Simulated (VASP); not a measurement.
The system is LiTaO3.

```
CELL_PARAMETERS angstrom
2.57700 1.48783 4.59433
-2.57700 1.48783 4.59433
0.00000 -2.97566 4.59433
ATOMIC_POSITIONS crystal
Ta 0.49910 0.49910 0.49910
Ta 0.99910 0.99910 0.99910
O 0.13630 0.77357 0.38073
O 0.77357 0.38073 0.13630
O 0.38073 0.13630 0.77357
O 0.88073 0.27357 0.63630
O 0.63630 0.88073 0.27357
O 0.27357 0.63630 0.88073
Li 0.21920 0.21920 0.21920
Li 0.71920 0.71920 0.71920
```

* Program: VASP 6.6.1
* Task: relaxation of cell and atoms
* Functional: BLYP
* Potentials or basis: VASP PAW PBE potentials, release 64 (Ta_pv, O, Li_sv)
* Cutoff: 600 eV
* k mesh: 5 × 5 × 5
* Occupations: fermi-dirac, width 0.05 eV
* Spin: no spin polarisation

At the start: pressure 11.6 GPa; volume 10.57 Å³/atom.

Problem. Where does the relaxation end?

Solution. Over 19 steps the energy falls by 19.3 meV/atom and the volume is 11.14 Å³/atom (+5.4 %); space group R3c (No. 161, to 0.05 Å).

The path:
```tsv
step	energy change (eV)	largest force (eV/Å)	pressure (GPa)	volume (Å³)
1	0.0000	0.5124	11.56	105.69
2	0.1690	0.9029	-12.50	117.80
3	-0.1814	0.2121	0.23	110.51
4	-0.1814	0.2007	0.30	110.41
5	-0.1903	0.0827	0.10	110.87
6	-0.1919	0.0362	0.00	111.14
7	-0.1919	0.0400	-0.01	111.16
8	-0.1924	0.0242	0.04	111.18
9	-0.1926	0.0085	0.11	111.19
10	-0.1928	0.0182	-0.15	111.36
11	-0.1928	0.0168	-0.13	111.35
12	-0.1929	0.0127	-0.10	111.36
13	-0.1929	0.0123	-0.09	111.36
14	-0.1930	0.0111	-0.05	111.38
15	-0.1930	0.0106	-0.04	111.38
16	-0.1930	0.0079	0.02	111.35
17	-0.1930	0.0070	0.05	111.34
18	-0.1930	0.0054	0.03	111.35
19	-0.1930	0.0044	0.02	111.36
```

Final structure:
```
Ta O Li
1.0
     2.61792    1.51145    4.69064
    -2.61792    1.51145    4.69064
     0.00000   -3.02291    4.69064
Ta O Li
2 6 2
Direct
  0.49970 0.49970 0.49970
  0.99970 0.99970 0.99970
  0.13724 0.77145 0.38109
  0.77145 0.38109 0.13724
  0.38109 0.13724 0.77145
  0.88109 0.27145 0.63724
  0.63724 0.88109 0.27145
  0.27145 0.63724 0.88109
  0.21942 0.21942 0.21942
  0.71942 0.71942 0.71942
```

Caveat: the cutoff is under 1.25 times the usual one of these potentials, so pressure, stress and relaxed cells hold a basis-set (Pulay) error; the PAW data sets were made with another functional, which shifts forces and pressure a little.

The BLYP cell relaxation behind this (10 atoms in its input) took 26 min (wall time) on one MPI rank of Intel Xeon 6975P-C (Granite Rapids). The command was `mpirun -np 1 vasp_std > vasp.out`. The host was shared with other jobs.
